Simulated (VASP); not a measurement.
# BeH2O2 (P2_12_12_1) in VASP: further runs

One crystal, BeH2O2, is run at these levels: PBE; tasks: electric field gradients.

Everything below comes from runs of VASP 6.6.1. Logs are shortened: lines on timing, memory, paths and dates and some standing lists are left out, and cuts for length are marked.

### Step 1. Starting point

Symmetry: P2_12_12_1, No. 19, orthorhombic system. Conventional cell: a = 4.836 Å, b = 4.844 Å, c = 5.793 Å, α = 90.00°, β = 90.00°, γ = 90.00°. Be (site symmetry 1) has 4 O at 1.64 to 1.65 Å as nearest neighbours. H (site symmetry 1) has 1 O at 0.99 Å as nearest neighbours. H (site symmetry 1) is surrounded by 1 O at 0.99 Å. O (site symmetry 1) is surrounded by 1 H at 0.99 Å. O (site symmetry 1) is surrounded by 1 H at 0.99 Å.

The cell comes from a database or a generator and needn't be the stable form of this composition.

### Step 2. Electric field gradients, PBE

The input, INCAR:

```
SYSTEM = BeH2O2
PREC = Accurate ; ENCUT = 520
EDIFF = 1E-8 ; ISMEAR = -1
SIGMA = 0.02 ; LREAL = Auto
LASPH = .TRUE. ; NELM = 100
ALGO = Fast ; ISIF = 2
LWAVE = .FALSE. ; LCHARG = .FALSE.
GGA = PE ; LEFG = .TRUE.
NBANDS = 48
```

The input, KPOINTS:

```
Automatic mesh
0
G
  4 4 4
  0 0 0
```

The input, POSCAR:

```
BeH2O2
1.0
    4.8363210000      0.0000000000      0.0000000000
    0.0000000000      4.8443510000      0.0000000000
    0.0000000000      0.0000000000      5.7926850000
Be H O
4 8 8
Direct
    0.5752510000      0.1717530000      0.8748160000
    0.0752510000      0.3282470000      0.1251840000
    0.9247490000      0.8282470000      0.3748160000
    0.4247490000      0.6717530000      0.6251840000
    0.4974550000      0.4132570000      0.2025940000
    0.9974550000      0.0867430000      0.7974060000
    0.0025450000      0.5867430000      0.7025940000
    0.5025450000      0.9132570000      0.2974060000
    0.6928270000      0.7543080000      0.9407550000
    0.1928270000      0.7456920000      0.0592450000
    0.8071730000      0.2456920000      0.4407550000
    0.3071730000      0.2543080000      0.5592450000
    0.4104730000      0.2661250000      0.1100340000
    0.9104730000      0.2338750000      0.8899660000
    0.0895270000      0.7338750000      0.6100340000
    0.5895270000      0.7661250000      0.3899660000
    0.5344600000      0.8334250000      0.8567610000
    0.0344600000      0.6665750000      0.1432390000
    0.9655400000      0.1665750000      0.3567610000
    0.4655400000      0.3334250000      0.6432390000
```

Potentials or basis: VASP PAW PBE potentials, release 64 (Be, H, O).

Run with:

```
$ cat potpaw_PBE.64/Be/POTCAR potpaw_PBE.64/H/POTCAR potpaw_PBE.64/O/POTCAR > POTCAR
$ mpirun -np 1 vasp_std > vasp.out
```

OUTCAR:

```text
SYSTEM = BeH2O2
   PREC = Accurate
   ENCUT = 520
   EDIFF = 1E-8
   ISMEAR = -1
   LREAL = Auto
   LASPH = .TRUE.
   NELM = 100
   ISIF = 2
   GGA = PE

 ion  position               nearest neighbor table
   1  0.575  0.172  0.875-  20 1.64  13 1.64  14 1.65  17 1.65
   2  0.075  0.328  0.125-  19 1.64  14 1.64  13 1.65  18 1.65
   3  0.925  0.828  0.375-  18 1.64  15 1.64  16 1.65  19 1.65
   4  0.425  0.672  0.625-  17 1.64  16 1.64  15 1.65  20 1.65
   5  0.497  0.413  0.203-  13 0.99
   6  0.997  0.087  0.797-  14 0.99
   7  0.003  0.587  0.703-  15 0.99
   8  0.503  0.913  0.297-  16 0.99
   9  0.693  0.754  0.941-  17 0.99
  10  0.193  0.746  0.059-  18 0.99
  11  0.807  0.246  0.441-  19 0.99
  12  0.307  0.254  0.559-  20 0.99
  13  0.410  0.266  0.110-   5 0.99   1 1.64   2 1.65
  14  0.910  0.234  0.890-   6 0.99   2 1.64   1 1.65
  15  0.090  0.734  0.610-   7 0.99   3 1.64   4 1.65
  16  0.590  0.766  0.390-   8 0.99   4 1.64   3 1.65
  17  0.534  0.833  0.857-   9 0.99   4 1.64   1 1.65
  18  0.034  0.667  0.143-  10 0.99   3 1.64   2 1.65
  19  0.966  0.167  0.357-  11 0.99   2 1.64   3 1.65
  20  0.466  0.333  0.643-  12 0.99   1 1.64   4 1.65

  LATTYP: Found a simple orthorhombic cell.
 ALAT       =     4.8363210000
 B/A-ratio  =     1.0016603530
 C/A-ratio  =     1.1977461794

  Lattice vectors:

 A1 = (   4.8363210000,   0.0000000000,   0.0000000000)
 A2 = (   0.0000000000,   4.8443510000,   0.0000000000)
 A3 = (   0.0000000000,   0.0000000000,   5.7926850000)

Analysis of symmetry for initial positions (statically):
=====================================================================
 Subroutine PRICEL returns:
 Original cell was already a primitive cell.

 Routine SETGRP: Setting up the symmetry group for a
 simple orthorhombic supercell.

 Subroutine GETGRP returns: Found  4 space group operations
 (whereof  1 operations were pure point group operations)
 out of a pool of  8 trial point group operations.

The static configuration has the point symmetry C_1 .
 The point group associated with its full space group is D_2 .

Analysis of symmetry for dynamics (positions and initial velocities):
=====================================================================
 Subroutine PRICEL returns:
 Original cell was already a primitive cell.

 Routine SETGRP: Setting up the symmetry group for a
 simple orthorhombic supercell.

 Subroutine GETGRP returns: Found  4 space group operations
 (whereof  1 operations were pure point group operations)
 out of a pool of  8 trial point group operations.

The dynamic configuration has the point symmetry C_1 .
 The point group associated with its full space group is D_2 .

 Subroutine INISYM returns: Found  4 space group operations
 (whereof  1 operations are pure point group operations),
 and found     1 'primitive' translations

----------------------------------------------------------------------------------------

                                     Primitive cell

  volume of cell :     135.7159

  direct lattice vectors                    reciprocal lattice vectors
     4.836321000  0.000000000  0.000000000     0.206768740  0.000000000  0.000000000
     0.000000000  4.844351000  0.000000000     0.000000000  0.206426000  0.000000000
     0.000000000  0.000000000  5.792685000     0.000000000  0.000000000  0.172631517

  length of vectors
     4.836321000  4.844351000  5.792685000     0.206768740  0.206426000  0.172631517

  position of ions in fractional coordinates (direct lattice)
     0.575251000  0.171753000  0.874816000
     0.075251000  0.328247000  0.125184000
     0.924749000  0.828247000  0.374816000
     0.424749000  0.671753000  0.625184000
[... 114 lines left out ...]
   NSW    =      0    number of steps for IOM
   IBRION =     -1    ionic relax: 0-MD 1-quasi-New 2-CG
   NFREE  =      0    steps in history (QN), initial steepest desc. (CG)
   ISIF   =      2    stress and relaxation
   ISYM   =      2    0-nonsym 1-usesym 2-fastsym
   POTIM  = 0.5000    time-step for ionic-motion
   TEBEG  =    0.0;   TEEND  =   0.0 temperature during run
   PSTRESS=    0.0 pullay stress
   NELECT =      64.0000    total number of electrons
   NUPDOWN=      -1.0000    fix difference up-down
   EMIN   =  10.00;   EMAX   =-10.00  energy-range for DOS
   EFERMI =   0.00;   METHOD = LEGACY
   ISMEAR =    -1;   SIGMA  =   0.02  broadening in eV -4-tet -1-fermi 0-gaus
   EFERMI_NEDOS =   21; number of points for ismear=-14 and -15
   IALGO  =     68    algorithm
   IMIX   =      4    mixing-type and parameters
     AMIX     =   0.40;   BMIX     =  1.00
     AMIX_MAG =   1.60;   BMIX_MAG =  1.00
  volume/ion in A,a.u.               =       6.79        45.79
  Fermi-wavevector in a.u.,A,eV,Ry     =   1.274260  2.408002 22.092293  1.623738
  Thomas-Fermi vector in A             =   2.407038
   LORBIT       =      0    0 simple, 1 ext, 2 COOP (PROOUT), +10 PAW based schemes
   GGA     = PE    functional components
   LHFCALC =     F    Hartree Fock is set to
   AEXX    =    0.0000 exact exchange contribution
   IVDW    =     0    specifies the selected vdW correction
   LEPSILON=     F    determine dielectric tensor
   LRPA    =     F    only Hartree local field effects (RPA)
 non-spin polarized calculation
 RMM-DIIS sequential band-by-band and
  energy-cutoff  :      520.00
  volume of cell :      135.72
 maximum number of plane-waves:      3675
 NGX is ok and might be reduce to    36
   NGX = 17   NGY = 19   NGZ = 21

 number of electron      64.0000004 magnetization

 Free energy of the ion-electron system (eV)
  ---------------------------------------------------
  ext. energy  EPLUGINS =         0.00000000
  ---------------------------------------------------
  free energy    TOTEN  =      -115.68971538 eV

  energy without entropy =     -115.68971538  energy(sigma->0) =     -115.68971538

 E-fermi :   0.8996     XC(G=0):  -9.8274

 val. band max:        0.4426344891   @ k =   0.0000   0.2500   0.0000
 cond. band min:       5.8952867413   @ k =   0.0000   0.0000   0.0000
 fundamental gap:      5.4526522521
 Fermi energy:         0.8996033171

 k-point     1 :       0.0000    0.0000    0.0000
  band No.  band energies     occupation
      1     -18.4482      2.00000
      2     -17.3873      2.00000
      3     -17.3449      2.00000
      4     -17.2490      2.00000
      5     -17.2005      2.00000
      6     -16.9470      2.00000
[... 1117 lines left out ...]
     43      12.7148      0.00000
     44      12.7148      0.00000

 [... further k-points ...]

 [bands above 44 left out]

------------------------ aborting loop because EDIFF is reached ----------------------------------------

  FORCE on cell =-STRESS in cart. coord.  units (eV):
  Direction    XX          YY          ZZ          XY          YZ          ZX
  --------------------------------------------------------------------------------------
  -------------------------------------------------------------------------------------
  Total        0.2835644      0.0478100      0.7981590      0.0000000      0.0000000      0.0000000
  in kB        3.3475850      0.5644147      9.4225698      0.0000000      0.0000000      0.0000000
  external PRESSURE =       4.4448565 kB  Pullay stress =       0.0000000 kB

 VOLUME and BASIS-vectors are now :
 -----------------------------------------------------------------------------
  energy-cutoff  :      520.00
  volume of cell :      135.72
      direct lattice vectors                 reciprocal lattice vectors
     4.836321000  0.000000000  0.000000000     0.206768740  0.000000000  0.000000000
     0.000000000  4.844351000  0.000000000     0.000000000  0.206426000  0.000000000
     0.000000000  0.000000000  5.792685000     0.000000000  0.000000000  0.172631517

 POSITION                                       TOTAL-FORCE (eV/Angst)
 -----------------------------------------------------------------------------------
      2.78210      0.83203      5.06753         0.010850     -0.029369      0.000881
      0.36394      1.59014      0.72515         0.010850      0.029369     -0.000881
      4.47238      4.01232      2.17119        -0.010850      0.029369      0.000881
      2.05422      3.25421      3.62149        -0.010850     -0.029369     -0.000881
      2.40585      2.00196      1.17356        -0.047565     -0.094987     -0.137566
      4.82401      0.42021      4.61912        -0.047565      0.094987      0.137566
[... 12 lines left out ...]
      4.66966      0.80695      2.06660        -0.041514      0.036933     -0.005229
      2.25150      1.61523      3.72608        -0.041514     -0.036933      0.005229
 -----------------------------------------------------------------------------------
    total drift:                               -0.000000     -0.000000      0.000000

  FREE ENERGIE OF THE ION-ELECTRON SYSTEM (eV)
  ---------------------------------------------------
  free  energy   TOTEN  =      -115.6897153847 eV

  energy  without entropy=     -115.6897153847  energy(sigma->0) =     -115.68971538

 Electric field gradients (V/A^2)
---------------------------------------------------------------------
 ion       V_xx      V_yy      V_zz      V_xy      V_xz      V_yz
---------------------------------------------------------------------
   1       0.290     0.387    -0.677     0.799     0.426     0.506
   2       0.290     0.387    -0.677    -0.799    -0.426     0.506
   3       0.290     0.387    -0.677     0.799    -0.426    -0.506
   4       0.290     0.387    -0.677    -0.799     0.426    -0.506
   5      -6.412     8.630    -2.218    16.655    12.331    21.283
   6      -6.412     8.630    -2.218   -16.655   -12.331    21.283
[... 12 lines left out ...]
  19      25.807    -5.735   -20.072   -52.600   -82.977    19.110
  20      25.807    -5.735   -20.072    52.600    82.977    19.110
---------------------------------------------------------------------

 Electric field gradients after diagonalization (V/A^2)
 (convention: |V_zz| > |V_xx| > |V_yy|)
----------------------------------------------------------------------
 ion       V_xx      V_yy      V_zz     asymmetry (V_yy - V_xx)/ V_zz
----------------------------------------------------------------------
   1      -0.895    -0.459     1.354       0.322
   2      -0.895    -0.459     1.354       0.322
   3      -0.895    -0.459     1.354       0.322
   4      -0.895    -0.459     1.354       0.322
   5     -18.844   -16.584    35.429       0.064
   6     -18.844   -16.584    35.429       0.064
[... 12 lines left out ...]
  19     -87.452   -25.789   113.240       0.545
  20     -87.452   -25.789   113.240       0.545
----------------------------------------------------------------------

           NMR quadrupolar parameters

 Cq : quadrupolar parameter    Cq=e*Q*V_zz/h
 eta: asymmetry parameters     (V_yy - V_xx)/ V_zz
 Q  : nuclear electric quadrupole moment in mb (millibarn)
----------------------------------------------------------------------
 ion       Cq(MHz)       eta       Q (mb)
----------------------------------------------------------------------
   1       0.003       0.322       1.000
   2       0.003       0.322       1.000
   3       0.003       0.322       1.000
   4       0.003       0.322       1.000
   5       0.086       0.064       1.000
   6       0.086       0.064       1.000
[... 12 lines left out ...]
  19       0.274       0.545       1.000
  20       0.274       0.545       1.000
----------------------------------------------------------------------
```

It took 10 min on 1 thread of AMD EPYC, shared host; peak memory 0.25 GiB.

What came out:

| Quantity | Value |
| --- | --- |
| Free energy | -115.6897 eV |
| Pressure | 0.4 GPa |
| Largest force | 0.174 eV/Å |
| Band gap on the k mesh | 5.45 eV, indirect (least direct gap 5.46 eV) |

Forces in eV/Å, atoms in the order of the input:
```
Be   0.011 -0.029  0.001
Be   0.011  0.029 -0.001
Be  -0.011  0.029  0.001
Be  -0.011 -0.029 -0.001
H   -0.048 -0.095 -0.138
H   -0.048  0.095  0.138
H    0.048  0.095 -0.138
H    0.048 -0.095  0.138
H   -0.127 -0.022 -0.044
H   -0.127  0.022  0.044
H    0.127  0.022 -0.044
H    0.127 -0.022  0.044
O    0.040  0.111  0.013
O    0.040 -0.111 -0.013
O   -0.040 -0.111  0.013
O   -0.040  0.111 -0.013
O    0.042 -0.037 -0.005
O    0.042  0.037  0.005
O   -0.042  0.037 -0.005
O   -0.042 -0.037  0.005
```

Stress tensor (GPa, compression positive):
```
0.33 0.00 0.00
0.00 0.06 0.00
0.00 0.00 0.94
```

Levels at points of the mesh, in eV from the valence-band top:
```tsv
k point	band 30	band 31	band 32	band 33	band 34	band 35
(0.00, 0.00, 0.00)	-0.15	-0.09	-0.01	5.45	9.07	9.09
(0.50, 0.00, 0.00)	-0.32	-0.10	-0.10	7.52	7.52	9.33
(0.00, 0.50, 0.00)	-0.38	-0.05	-0.05	7.50	7.50	9.35
(0.50, 0.50, 0.00)	-0.49	-0.15	-0.15	8.25	8.25	8.58
(0.00, 0.00, 0.50)	-0.54	-0.46	-0.46	7.09	7.09	9.78
(0.50, 0.00, 0.50)	-0.66	-0.23	-0.23	8.33	8.33	8.65
(0.00, 0.50, 0.50)	-0.64	-0.23	-0.23	8.34	8.34	8.56
(0.50, 0.50, 0.50)	-0.32	-0.32	-0.32	8.61	8.61	8.61
```

Electric field gradients, principal values (V/Å²):
| atom | Vxx | Vyy | Vzz |
| --- | --- | --- | --- |
| 1 Be | -0.459 | -0.895 | 1.354 |
| 2 Be | -0.459 | -0.895 | 1.354 |
| 3 Be | -0.459 | -0.895 | 1.354 |
| 4 Be | -0.459 | -0.895 | 1.354 |
| 5 H | -16.584 | -18.844 | 35.429 |
| 6 H | -16.584 | -18.844 | 35.429 |
| 7 H | -16.584 | -18.844 | 35.429 |
| 8 H | -16.584 | -18.844 | 35.429 |
| 9 H | -16.755 | -18.899 | 35.654 |
| 10 H | -16.755 | -18.899 | 35.654 |
| 11 H | -16.755 | -18.899 | 35.654 |
| 12 H | -16.755 | -18.899 | 35.654 |
| 13 O | -26.204 | -87.128 | 113.332 |
| 14 O | -26.204 | -87.128 | 113.332 |
| 15 O | -26.204 | -87.128 | 113.332 |
| 16 O | -26.204 | -87.128 | 113.332 |
| 17 O | -25.789 | -87.452 | 113.240 |
| 18 O | -25.789 | -87.452 | 113.240 |
| 19 O | -25.789 | -87.452 | 113.240 |
| 20 O | -25.789 | -87.452 | 113.240 |

Expect the measured gap to be larger: semilocal functionals such as PBE lack the derivative discontinuity.

(Part 1 of 2 ends here.)
